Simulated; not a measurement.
# FeSb (P6_3/mmc): settings compared, part 2 of 2

The steps go on from the part before.

## 3. Relaxation of cell and atoms, BLYP+D3(BJ), collinear spin, ferromagnetic start

input.yaml reads:

```yaml
crystal:
  lattice:
    - [4.06, 0.0, 0.0]
    - [-2.03, 3.5160631394, 0.0]
    - [0.0, 0.0, 5.13]
  atoms:
    - { symbol: Sb, position: [0.6666666667, 0.3333333333, 0.75] }
    - { symbol: Sb, position: [0.3333333333, 0.6666666667, 0.25] }
    - { symbol: Fe, position: [0.0, 0.0, 0.5], spin: 3.0 }
    - { symbol: Fe, position: [0.0, 0.0, 0.0], spin: 3.0 }
hamiltonian:
  xc: blyp
  pseudopotentials: { kind: paw }
  dispersion: d3bj
magnetization:
  spin_polarized: true
kpoints:
  mp_grid: { grid: [8, 8, 5] }
scf:
  occupations: { method: fermi_dirac, width: 0.05 }
output:
  forces: true
  stress: true
relax:
  f_tol: 0.01
  max_steps: 40
  cell: { stress_tol: 0.05 }
```

Potentials or basis: built-in PAW.

Started as:

```bash
$ dft run input.yaml --threads 2 --pin off --max-ram 5632MiB --backend cpu --events-out ev --progress --plain --runs-dir out
```

The log of the run:

```text
Warning: RAYON_NUM_THREADS=2 ignored (pool sized by the plan → 2); use --threads N
Engine: dft, x86_64-unknown-linux-gnu
Pseudopotentials: kind: paw
Pseudopotential: Sb, paw, valence charge 15, recommended cutoff 420 eV (normal), Sb.paw
Pseudopotential: Fe, paw, valence charge 16, recommended cutoff 420 eV (normal), Fe.paw
Functional definition: BLYP
  parameter beta = 0.0042
  parameter a = 0.04918
  parameter b = 0.132
  parameter c = 0.2533
  parameter d = 0.349
  exchange = b88_x(beta = beta)
  correlation = lyp_c(a = a, b = b, c = c, d = d)
Crystal: 4 atoms, lattice volume = 73.232 Å³
Basis set: ecut = 420 eV, 1421 PW (Γ), exchange–correlation on 60×60×72 points (8 copies of the dense FFT grid, shifted against one another)
Bands: 41, of which v1, the nominal top of the filled ones, is band 31 counted from 1 (30 counted from 0)
Symmetry: 24 space group operations
Space group: P63/mmc (ITA 194), of the structure as read, at distance tolerance 4.2e-5 Å
Magnetic group: BNS 194.263 (UNI 1493), of the structure as read, at distance tolerance 4.2e-5 Å
k-points: 30 of 320
Non-local potential: Sb, projectors of the file, l = 0: 2, l = 1: 2, l = 2: 2, l = 3: 2
Non-local potential: Fe, projectors of the file, l = 0: 3, l = 1: 2, l = 2: 3, l = 3: 1
PAW form: soft (Blöchl's): semilocal exchange-correlation on the pseudo side does not see the compensation charge
PAW frozen core: Sb, regenerated for the run's functional, and the local potential with it (the file was generated under x = pbe(κ = 0.804, μ = 0.2195149727645171), c = pbe(β = 0.06672455060314922))
PAW frozen core: Fe, regenerated for the run's functional, and the local potential with it (the file was generated under x = pbe(κ = 0.804, μ = 0.2195149727645171), c = pbe(β = 0.06672455060314922))
PAW one-centre angular grid: Sb, 590 points (default); XC on 64 Gauss nodes
PAW one-centre angular grid: Fe, 590 points (default); XC on 64 Gauss nodes
Initial density: superposition of atomic densities (chi_scale 0.1, normalization cell)
Starting moments: Σ|m| = 6 μB on 2 of 4 sites
Initial wavefunctions: pseudopotential atomic-orbital guess
Functional: x = b88, c = lyp
iter 1 solved again at ethr=1.75e-3 eV; its pass at ethr=3.10e-3 eV (dr2=1.09e0 eV) is discarded
SCF iter   1: F=—  HF=-21979.870411 eV  |F-HF|=—  |Δ(HF+E_count)|=         —  Δρ=2.21e-2 (↑1.43e-2 ↓2.21e-2)  dr2=1.10e0  dr2_m=9.02e-2  M=4.957 μB ∫|m|=5.537 μB  β_m=0.30  ethr=1.75e-3  ⟨swp⟩=1.0  Hψ=12676  notcnv=0
Mixer restart at iter 1: flushing history
preconditioner: auto → Kerker (q_TF=auto, 2.654 Å⁻¹)  [metal: Δε(μ)=0.010 eV  Ē_g=18.580 eV  σ=0.050 eV  W_gap=0.05  n_scr=22 (ndim 8)  ℏωp=29.4 eV  f_vac=0.000  D(μ)=6.62/eV (n_scr^D=84)]
[... 90 lines left out ...]
basis re-selected at this cell: Δ(F+E_penalty+E_count) = +2.185e-3 eV, ΔP = -0.009 GPa vs the last step (what re-selecting the basis moved, of the pressure what is left beyond the Pulay correction that the steps carried, after the strain that the cell walked since its last selection, with what the two solves' SCF thresholds leave and, on support functions, any second-order correction that the steps lacked; it is no measure of the basis error at this ecutwfc). The dense FFT grid was sized anew with the basis: this SCF ran on 27×27×36 points, the steps before it on 30×30×36, so part of this shift can come from that change (see relax.cell in the input reference). This SCF's stress stands 6.71e-3 GPa from its target on what of the cell is left free (relax.cell.stress_tol is 5.00e-2 GPa) and its largest allowed force component is 4.37e-17 eV/Å (relax.f_tol is 1.00e-2 eV/Å): within both
SCF converged after 11 iterations
Magnetization: 2.2217 μB (32.1108 up, 29.8892 down)
Absolute magnetization: 2.6557 μB (∫|ρ↑−ρ↓|, with the PAW one-centre terms)
Spin contamination: 0.0719 ħ² per cell (⟨S²⟩ above its minimum at these occupations)
Per-site moments (μB) at R_I (Å): [(-0.04679645837384293, 1.0760688149246904), (-0.046796458373842796, 1.0760688149246902), (1.1930700449281721, 1.0277725685005097), (1.193070044928172, 1.0277725685005097)]
Free energy (F): -21982.679190 eV
Harris-Foulkes:  -21982.679190 eV  (|F-HF|=0.00e0)
Internal energy: -21982.656109 eV  (E = F + TS)
E sigma→0 (E₀):  -21982.667649 eV
Entropy (-TS):   -0.023080 eV (-5.770 meV/atom)
Fermi energy:    16.066299 eV
--- Per-component energies (eV) ---
  E_band       = -649.817390
  E_kinetic    = 1133.796285
  E_local      = -7706.220315  (includes V_loc(G=0)·N_el)
  E_nonlocal   = 1156.146786
  E_hartree    = 3423.640889
  E_xc         = -509.017617
  E_vxc        = -490.753490  (∫ρ·V_xc dr)
  E_paw        = -11945.749193  (= ΣΔE_a)
  E_vpaw       = -1590.070229  (= ΣTr[D̂ρ^β])
  E_aug_tail   = 0.001664  (compensation charges beyond the density's cutoff)
  E_ewald      = -7530.519457
  E_disp       = -4.612416  (pairwise vdW)
  E_core_change = -0.122735  (= ΣΔE_core)
  E_smearing   = -0.023080  (= −TS)
  E_closure    = 0.000000  (closes the sum)
  Σ components = -21982.679190   (vs F -21982.679190, Δ=0.00e0)
--- Forces (eV/Å), atoms counted from 1 ---
  atom   1  Sb     0.00000000     0.00000000     0.00000000
  atom   2  Sb    -0.00000000    -0.00000000    -0.00000000
  atom   3  Fe     0.00000000     0.00000000     0.00000000
  atom   4  Fe     0.00000000     0.00000000     0.00000000
  max |Σ_I F_I| component: 9.25e-18 eV/Å
--- Stress (GPa, compression-positive) ---
       -0.004803      -0.000000      -0.000000
       -0.000000      -0.004803      -0.000000
       -0.000000      -0.000000       0.006708
  P = ⅓ Tr σ = -0.0010 GPa (-0.010 kbar)
--- Relaxed structure (4 steps of the walk, 4 accepted, 1 SCFs on fresh bases) ---
  F+E_penalty+E_count = -21982.67918960 eV   max|allowed force component| = 4.366e-17 eV/Å   (the final SCF, on the basis selected at the relaxed cell)
  cell:  # Å, volume = 68.0094 Å³
    - [3.9697922312427885, 9.921058660665209e-33, 4.983891320899321e-34]
    - [-1.9848961156213942, 3.437940920002363, 3.98231907994973e-34]
    - [6.2973799202181315e-34, 9.446069880327197e-34, 4.983139726063078]
  atoms:
    - { symbol: Sb, position: [0.6666666666666667, 0.3333333333333333, 0.7499999999999999] }
    - { symbol: Sb, position: [0.3333333333333333, 0.6666666666666667, 0.24999999999999997] }
    - { symbol: Fe, position: [1.5596635087184493e-34, -3.3093338447225273e-34, 0.49999999999999994] }
    - { symbol: Fe, position: [-2.832558051753493e-35, -1.757370386507825e-34, -1.2514164680878722e-35] }
```

Run time: 23 s. Hardware: 2 threads of Intel Xeon Platinum 8375C at 2.90GHz (Ice Lake), shared host; peak memory 0.56 GiB.

Results:

| Property | Result |
| --- | --- |
| Free energy | -21982.6792 eV |
| Relaxed volume | 17.00 Å³/atom |
| Relaxed cell | a = 3.970 Å, b = 3.970 Å, c = 4.983 Å, α = 90.00°, β = 90.00°, γ = 120.00° |
| Space group after relaxing (to 0.05 Å) | P6_3/mmc (No. 194) |
| Energy gained by relaxing | 34.8 meV/atom |
| Ionic steps | 5 |
| Pressure after relaxing | 0.0 GPa |
| Net moment | 2.22 μB per cell |
| Absolute moment | 2.66 μB per cell |
| Site moments | Sb -0.05; Fe +1.19 μB |

Step by step:
```csv
step,energy change (eV),largest force (eV/Å),volume (Å³)
1,0.0000,0.0000,73.23
2,-0.1267,0.0000,66.47
3,-0.1407,0.0000,68.34
4,-0.1415,0.0000,68.01
5,-0.1393,0.0000,68.01
```

Final structure:
```cif
data_structure
_symmetry_space_group_name_H-M 'P 1'
_symmetry_Int_Tables_number 1
_cell_length_a 3.9698
_cell_length_b 3.9698
_cell_length_c 4.9831
_cell_angle_alpha 90.000
_cell_angle_beta 90.000
_cell_angle_gamma 120.000
_cell_volume 68.01
loop_
_atom_site_label
_atom_site_type_symbol
_atom_site_fract_x
_atom_site_fract_y
_atom_site_fract_z
_atom_site_occupancy
Sb1 Sb 0.66667 0.33333 0.75000 1
Sb2 Sb 0.33333 0.66667 0.25000 1
Fe1 Fe 0.00000 0.00000 0.50000 1
Fe2 Fe 0.00000 0.00000 0.00000 1
```

Caveat: the plane-wave basis is chosen anew once the cell has moved, so the energies of steps on either side of that aren't comparable; only a ferromagnetic start was run, and an antiferromagnetic order may lie lower in energy; the PAW data sets come from PBE, with cores solved anew for the run's functional, which leaves a small shift of forces and pressure. The run has no spin-orbit coupling, so splittings on Sb are missing.

## 4. Relaxation of cell and atoms, BLYP+D4, collinear spin, ferromagnetic start

input.yaml: that of step 3 with these lines changed.

```diff
@@ -13,3 +13,3 @@
   pseudopotentials: { kind: paw }
-  dispersion: d3bj
+  dispersion: d4
 magnetization:
@@ -23,2 +23,6 @@
   stress: true
+  write_density: true
+  write_potential: true
+  elf: true
+  volumetric_format: npy
 relax:
```

Started as:

```bash
$ dft run input.yaml --threads 2 --pin off --max-ram 5632MiB --backend cpu --events-out ev --progress --plain --runs-dir out
```

Wall time 25 s (2 threads of Intel Xeon Platinum 8375C at 2.90GHz (Ice Lake), shared host); peak memory 0.56 GiB.

Results (log left out):

| Quantity | Value |
| --- | --- |
| Free energy | -21981.9997 eV |
| Relaxed volume | 17.28 Å³/atom |
| Relaxed cell | a = 3.992 Å, b = 3.992 Å, c = 5.009 Å, α = 90.00°, β = 90.00°, γ = 120.00° |
| Space group after relaxing (to 0.05 Å) | P6_3/mmc (No. 194) |
| Energy gained by relaxing | 20.7 meV/atom |
| Ionic steps | 5 |
| Pressure after relaxing | 0.0 GPa |
| Band gap on the k mesh | none (metal or under the smearing width) |
| Net moment | 2.26 μB per cell |
| Absolute moment | 2.73 μB per cell |
| Site moments | Sb -0.05; Fe +1.22 μB |

The path:
```tsv
step	energy change (eV)	largest force (eV/Å)	volume (Å³)
1	0.0000	0.0000	73.23
2	-0.0781	0.0000	68.06
3	-0.0843	0.0000	69.33
4	-0.0846	0.0000	69.13
5	-0.0829	0.0000	69.13
```

Final structure:
```
CELL_PARAMETERS angstrom
3.99200 0.00000 0.00000
-1.99600 3.45717 0.00000
0.00000 0.00000 5.00891
ATOMIC_POSITIONS crystal
Sb 0.66667 0.33333 0.75000
Sb 0.33333 0.66667 0.25000
Fe 0.00000 0.00000 0.50000
Fe 0.00000 0.00000 0.00000
```

Levels at points of the mesh, in eV from the Fermi level:
Spin up:
```
            k point  band 28  band 29  band 30  band 31  band 32  band 33  band 34  band 35  band 36  band 37
 (0.00, 0.00, 0.00)    -1.35    -0.75    -0.75     0.78     0.78     1.19     3.23     3.23     3.38     4.09
(0.00, -0.50, 0.00)    -1.70    -1.50    -1.04    -0.84    -0.79    -0.74     0.33     2.33     4.39     4.61
```
Spin down:
| k point | band 26 | band 27 | band 28 | band 29 | band 30 | band 31 | band 32 | band 33 | band 34 | band 35 |
| --- | --- | --- | --- | --- | --- | --- | --- | --- | --- | --- |
| (0.00, 0.00, 0.00) | -1.23 | -0.51 | -0.51 | 0.77 | 0.77 | 0.86 | 0.86 | 2.00 | 3.37 | 3.77 |
| (0.00, -0.50, 0.00) | -2.45 | -2.29 | -0.88 | -0.56 | -0.12 | -0.04 | 0.77 | 0.87 | 1.36 | 2.95 |

Caveat: the plane-wave basis is chosen anew once the cell has moved, so the energies of steps on either side of that aren't comparable; only a ferromagnetic start was run, and an antiferromagnetic order may lie lower in energy; pairwise dispersion overbinds metals, which lowers pressure and volume; the PAW data sets come from PBE, with cores solved anew for the run's functional, which leaves a small shift of forces and pressure.

## 5. Summary

| level | pressure (GPa) | moment (μB) | relaxed volume (Å³/atom) |
| --- | --- | --- | --- |
| revPBE+D4 | 0.0 | 2.26 | 16.78 |
| BLYP+D3(BJ) | 0.0 | 2.22 | 17.00 |
| BLYP+D4 | 0.0 | 2.26 | 17.28 |

Alike in all rows: task relaxation of cell and atoms; potentials or basis built-in PAW; spin collinear, ferromagnetic start; cell relaxed; k mesh 8 × 8 × 5; cutoff (eV) 420; smearing fermi-dirac 0.05 eV.

Caveats: the plane-wave basis is chosen anew once the cell has moved, so the energies of steps on either side of that aren't comparable; only a ferromagnetic start was run, and an antiferromagnetic order may lie lower in energy; the PAW data sets come from PBE, with cores solved anew for the run's functional, which leaves a small shift of forces and pressure; pairwise dispersion overbinds metals, which lowers pressure and volume (some runs).

Total energies depend on the potentials used, so only differences within one code and one set of settings carry meaning.
